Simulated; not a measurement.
## BAs: moving As off its site

BAs, F-43m, a = 4.809 Å. The program: PBE, PAW, 420 eV, Γ-centred 6×6×6 mesh on 8 atoms, Gaussian smearing 0.05 eV; no spin polarisation.

```xyz
8
Lattice="4.8088 0.0000 0.0000 0.0000 -4.8088 0.0000 0.0000 0.0000 -4.8088" Properties=species:S:1:pos:R:3 pbc="T T T"
B     0.0000    0.0000    0.0000
B     2.4044   -2.4044    0.0000
B     2.4044    0.0000   -2.4044
B     0.0000   -2.4044   -2.4044
As    3.6066   -3.6066   -3.6066
As    1.2022   -1.2022   -3.6066
As    1.2022   -3.6066   -1.2022
As    3.6066   -1.2022   -1.2022
```

Atom 5 (As) moves by x along the unit vector (-0.707, 0.707, 0.000), with its periodic images; all else is held. y is the free energy of the cell over the start, F the force along the path summed over the moved atoms. Symmetry makes y even in x.

```tsv
x (Å)	y (meV)	F (eV/Å)
-0.450	2003.3	9.23
-0.270	704.3	5.29
-0.090	77.2	1.72
0.000	0.0	0.00
0.135	174.2	-2.59
0.180	310.5	-3.47
0.225	487.0	-4.37
0.315	963.4	-6.23
0.360	1265.3	-7.20
0.405	?	?
```

Task: Fit y = c2 x² + c4 x⁴ to the energies of the other rows, give the force constant, and predict energy and force of the missing row.

Result: Least squares on the rows shown. y = 9530.5 x² + 1790.6 x⁴. The force constant is 2 c2 = 19.1 eV/Å² (for all images moving together, not for a lone atom). The force −dy/dx at the missing row is -8.20 eV/Å (computed -8.19). At x = 0.405 the fit asked for gives 1611.4 meV. The run gave 1611.5 meV, so the fit is 0.1 meV too low, within twice the rms miss on the fitted rows (0.10 meV).

Run times: 10 of the runs behind this (PBE single point; inputs of 8 atoms) needed 3.8 to 17 s of wall time each (median 14 s), on one thread of Intel Xeon 6975P-C (Granite Rapids). Launch command: `dft run input.yaml --threads 1 --pin off --max-ram 2560MiB --backend cpu --events-out ev --progress --plain --runs-dir out`. The hosts were shared, so the times are rough. The program was a development build.
